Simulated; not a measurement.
Computed with DFT PBEsol, scalar-relativistic, plane waves, PAW.

Structure of V₂H:

```
CELL_PARAMETERS angstrom
2.18926 -1.45971 -0.03483
2.18926 1.45971 -0.03483
-0.48895 0.00000 4.37672
ATOMIC_POSITIONS crystal
V 0.77084 0.77084 0.73196
V 0.22916 0.22916 0.26804
H 0.50000 0.50000 0.00000
```

Cutoff 420 eV; k points 18×18×10 on the computed 3-atom cell (Γ-centred); Gaussian smearing, width 0.10 eV; no spin polarisation.

Levels along Γ–C | C2–Y2–Γ–M2–D | D2–A–Γ | L2–Γ–V2, in eV from the Fermi level, sorted by energy at each point. Points in fractions of the primitive reciprocal vectors: Γ (0.000 0.000 0.000), C (-0.363 0.363 0.000), C2 (-0.637 -0.363 0.000), Y2 (-0.500 -0.500 0.000), M2 (-0.500 -0.500 0.500), D (-0.651 -0.349 0.500), D2 (-0.349 0.349 0.500), A (0.000 0.000 0.500), L2 (-0.500 0.000 0.500), V2 (-0.500 0.000 0.000).
```tsv
point	k (1/Å, with 2π)	band 10	band 11	band 12	band 13	band 14	band 15	band 16
Γ	0.000	-3.54	-1.45	-1.05	0.02	0.18	0.69	1.37
-	0.223	-3.34	-1.65	-1.02	-0.05	0.22	0.63	1.45
-	0.446	-2.80	-2.04	-1.06	-0.20	0.35	0.50	1.31
-	0.669	-2.35	-2.10	-1.20	-0.32	0.40	0.52	0.77
-	0.893	-2.43	-1.52	-1.36	-0.32	-0.26	0.43	1.16
-	1.116	-2.25	-1.47	-1.36	-1.00	-0.12	0.67	1.72
-	1.339	-2.15	-1.70	-1.64	-1.22	0.25	1.11	2.14
C	1.562	-2.41	-2.34	-1.65	-1.02	0.67	1.71	2.16
C2	1.562	-2.41	-2.34	-1.65	-1.02	0.67	1.71	2.16
-	1.647	-2.60	-2.52	-1.62	-0.93	0.78	1.94	2.27
-	1.731	-2.85	-2.64	-1.55	-0.85	0.85	2.14	2.46
-	1.815	-3.07	-2.76	-1.47	-0.80	0.87	2.31	2.70
-	1.899	-3.25	-2.86	-1.36	-0.78	0.87	2.43	2.93
-	1.984	-3.39	-2.93	-1.25	-0.78	0.86	2.50	3.12
-	2.068	-3.47	-2.98	-1.15	-0.80	0.85	2.53	3.25
Y2	2.152	-3.50	-3.00	-1.11	-0.82	0.85	2.54	3.30
-	2.359	-3.47	-2.90	-1.05	-0.93	0.88	2.44	3.01
-	2.566	-3.38	-2.63	-1.01	-0.86	0.85	2.13	2.16
-	2.772	-3.20	-2.34	-0.85	-0.59	0.67	1.17	1.69
-	2.979	-2.98	-2.23	-0.50	-0.29	0.27	0.64	1.47
-	3.185	-3.10	-2.00	-0.45	-0.15	-0.02	0.94	0.95
-	3.392	-3.41	-1.62	-0.90	0.05	0.08	0.71	1.28
Γ	3.599	-3.54	-1.45	-1.05	0.02	0.18	0.69	1.37
-	3.817	-3.40	-1.71	-0.89	0.04	0.12	0.76	1.28
-	4.036	-3.06	-2.19	-0.44	0.05	0.06	0.93	1.01
-	4.255	-2.80	-2.35	-0.23	-0.01	0.30	0.52	0.86
-	4.474	-2.69	-2.24	-0.74	0.00	0.32	1.01	1.08
-	4.693	-2.45	-2.37	-1.26	0.06	0.34	1.23	1.43
-	4.912	-2.60	-2.25	-1.70	0.20	0.43	1.18	1.27
M2	5.130	-2.69	-2.15	-1.94	0.31	0.51	1.00	1.23
-	5.223	-2.65	-2.14	-1.91	0.07	0.68	0.74	1.53
-	5.316	-2.56	-2.11	-1.83	-0.25	0.25	1.01	1.89
-	5.409	-2.41	-2.06	-1.70	-0.56	-0.18	1.23	2.19
-	5.503	-2.22	-2.00	-1.53	-0.84	-0.58	1.37	2.44
-	5.596	-2.05	-1.87	-1.36	-1.10	-0.93	1.41	2.52
-	5.689	-1.97	-1.68	-1.38	-1.29	-1.03	1.37	2.35
D	5.782	-1.94	-1.61	-1.60	-1.29	-0.86	1.30	2.19
D2	5.782	-1.94	-1.61	-1.60	-1.29	-0.86	1.30	2.19
-	5.996	-2.10	-1.97	-1.60	-0.93	-0.53	1.24	1.93
-	6.210	-2.31	-1.98	-1.52	-0.92	-0.55	1.35	1.85
-	6.425	-2.64	-1.73	-1.45	-1.04	-0.82	1.57	1.86
-	6.639	-3.33	-1.40	-1.29	-1.04	-0.84	1.74	1.86
-	6.854	-4.09	-1.43	-1.00	-0.73	-0.46	1.57	1.63
-	7.068	-4.64	-1.49	-0.73	-0.36	-0.05	1.35	1.36
A	7.282	-4.84	-1.50	-0.62	-0.21	0.14	1.26	1.31
-	7.385	-4.76	-1.51	-0.67	-0.16	0.14	1.19	1.32
-	7.488	-4.54	-1.54	-0.76	-0.06	0.16	1.02	1.35
-	7.591	-4.25	-1.56	-0.86	0.03	0.17	0.85	1.38
-	7.693	-3.96	-1.56	-0.94	0.07	0.18	0.73	1.41
-	7.796	-3.73	-1.52	-1.00	0.06	0.18	0.69	1.40
-	7.899	-3.59	-1.47	-1.04	0.03	0.18	0.69	1.38
Γ	8.002	-3.54	-1.45	-1.05	0.02	0.18	0.69	1.37
L2	8.002	-3.53	-1.96	-1.08	-0.68	1.26	1.50	2.53
-	8.207	-3.53	-1.92	-1.02	-0.76	0.99	1.30	2.42
-	8.412	-3.51	-1.84	-0.91	-0.75	0.13	1.32	2.17
-	8.618	-3.38	-1.82	-0.84	-0.68	-0.27	1.26	1.82
-	8.823	-3.15	-2.05	-0.95	-0.39	-0.07	1.15	1.44
-	9.028	-3.19	-2.01	-0.94	-0.13	0.12	0.89	1.32
-	9.234	-3.44	-1.64	-1.00	-0.01	0.18	0.70	1.39
Γ	9.439	-3.54	-1.45	-1.05	0.02	0.18	0.69	1.37
-	9.624	-3.41	-1.59	-1.01	-0.01	0.17	0.67	1.39
-	9.810	-3.05	-1.91	-0.99	-0.12	0.16	0.72	1.39
-	9.995	-2.56	-2.24	-1.10	-0.32	-0.06	1.07	1.37
-	10.180	-2.56	-2.08	-1.20	-0.54	-0.43	1.27	1.79
-	10.365	-2.71	-2.04	-1.03	-0.83	-0.67	1.30	2.19
-	10.550	-2.75	-2.18	-1.17	-0.75	-0.72	1.36	2.16
V2	10.736	-2.74	-2.26	-1.27	-0.71	-0.68	1.40	2.13
```

Cost: 1 run of about 1.8 core-minutes, on Arm Neoverse V1 (shared hosts).